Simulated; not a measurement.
**Deforming ZnNi**

```xyz
2
Lattice="2.6966 0.0000 0.0000 0.0000 2.6966 0.0000 0.0000 0.0000 3.1820" Properties=species:S:1:pos:R:3 pbc="T T T"
Zn    1.3483    1.3483    1.5910
Ni    0.0000    0.0000    0.0000
```

Atoms are numbered in the order listed.

Structure from Materials Project entry mp-429 (possibly hypothetical), not relaxed further.

Spin polarisation is left out, and whether a magnetic state lies lower isn't shown here.

The calculation used DFT, r2SCAN, all-electron LAPW, scalar-relativistic.

Numerical set-up: a Γ-centred 12×12×10 k mesh, Fermi–Dirac smearing of 0.03 eV, basis error target 1 meV/atom, no spin polarisation.

The unchanged cell is at -0.21 GPa.

In a metal, stresses and small energies carry noise from the k mesh.

x, y and z are the Cartesian axes of the cell as listed; fractional coordinates follow a strain, and an engineering shear is twice the off-diagonal strain component.

(1) One change gave: energy change +5 meV/atom; stress change (xx, yy, zz, yz, xz, xy) -0.43, -0.43, 0.89, 0.00, 0.00, 0.00 GPa, compression positive. Which change was it?
A. z strained by -4 % at fixed volume
B. atom 1 (Zn) moved by (0.0693, 0.0693, 0.0693) Å
C. z strained by +4 % at fixed volume

## Answers

(1) A. For z strained by +4 % at fixed volume: energy change +2 meV/atom; stress change (xx, yy, zz, yz, xz, xy) 1.12, 1.12, -1.98, 0.00, 0.00, 0.00 GPa, compression positive. For atom 1 (Zn) moved by (0.0693, 0.0693, 0.0693) Å: energy change +24 meV/atom; stress change (xx, yy, zz, yz, xz, xy) 1.01, 1.01, 1.44, 0.84, 0.84, 0.48 GPa, compression positive; change of the force on Zn1 (-0.422, -0.422, -0.566) eV/Å.

Cost: 4 timed runs behind this (inputs of 2 atoms) needed 26 s to 1.9 min of wall time each, on one thread of Arm Neoverse V1 (where recorded). Some hosts were shared with other jobs. The program was a development build.
